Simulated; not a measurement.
ReB2

Method: PBE, scalar-relativistic; no spin polarisation; PAW, 420 eV, Γ-centred 12×12×4 mesh, 0.05 eV Gaussian smearing; PAW files: the program's generated set soft_2.

```yaml
crystal:
  lattice:
    - [2.90937, 0.00000, 0.00000]
    - [-1.45468, 2.51958, 0.00000]
    - [0.00000, 0.00000, 7.49886]
  atoms:
    - { symbol: Re, position: [0.33333, 0.66667, 0.25000] }
    - { symbol: Re, position: [0.66667, 0.33333, 0.75000] }
    - { symbol: B, position: [0.33333, 0.66667, 0.54759] }
    - { symbol: B, position: [0.66667, 0.33333, 0.04759] }
    - { symbol: B, position: [0.33333, 0.66667, 0.95241] }
    - { symbol: B, position: [0.66667, 0.33333, 0.45241] }
```

The chain of runs began from a cell as deposited in COD, expanded in volume.

Cell and atoms are those of this level's equilibrium.

Path: Γ–M–K–Γ–A–L–H–A | L–M | H–K, with Γ = (0.000, 0.000, 0.000), M = (0.500, 0.000, 0.000), K = (0.333, 0.333, 0.000), A = (0.000, 0.000, 0.500), L = (0.500, 0.000, 0.500), H = (0.333, 0.333, 0.500) in reciprocal vectors of the calculation's cell.

Bands as a text map, energy in eV from the Fermi level (dashes), each leg drawn with the same width:
```
  5.57 |***      *   **   *  ***      *  ****          *  **             **
  5.14 |*********       *  **** **                *         **** ***       
  4.71 |  *   ****        **   ** ****          **      **      *** ***    
  4.29 | *       *********  *    ***           *   *          **       ****
  3.86 |*      *********     ***** ***     ****         ***********       *
  3.43 |                           * ******         *****   **           * 
  3.00 |          *    **        **     ********    ***   ****          *  
  2.57 |      **** **         ***               ****         *******   *   
  2.14 |**   **  **  **  *  **                             **       *******
  1.71 |  ****     ***     *              ****            **         *     
  1.29 |   ***         *  *                   *             *       *      
  0.86 |                *                *     ******        *     *       
  0.43 |                                             *        *     *      
  0.00 |***-*------------*-******-------*----------------------------*-----
 -0.43 |   **             * *    **                   *        **     **   
 -0.86 |  ** ***    ***  **        *** *               * *       **     ***
 -1.29 |   *    ****   *   *      ** **    **           * *****            
 -1.71 |  * ***** *     ****   ***    *   *  **             ** ****        
 -2.14 |***** ******      *****          *     *       *      * ***        
 -2.57 |**** ***  ****** ** *************       **********    *************
 -3.00 | **** ****  *********        *  *               *    *  ***   *****
 -3.43 |** ***   *  ** **  * **********  **           ** * **  *      **   
 -3.86 | ** **    **      * *         **   ***   **    ** *** *    ***     
 -4.29 |  *  ******     ** *           **     ***  ****      ******        
 -4.71 |   *    *  *   *   *             ************     *****    ***     
 -5.14 |   ***   ******  **             *            *                *****
 -5.57 |      *****    ** *              *                  *******        
 -6.00 |   **      ******* *              ******    *     **            ***
        Γ      M      K      Γ      A      L      H      AL       MH      K
```

Problem. By these bands, is it a metal or an insulator, and if it has a gap, where are the band edges on this path?

Solution. A metal: bands cross the Fermi level.

Spin–orbit coupling, which matters for such heavy elements, is left out.

A run of the PBE single point behind this (6 atoms in its input) needed 21 s on 4 threads of Arm Neoverse V2, with a peak memory of 0.45 GiB. Command: `dft run input.yaml --threads 4 --pin off --max-ram 7168MiB --backend cpu --events-out ev --progress --plain --runs-dir out`. The host was shared with other jobs. The program was a development build.
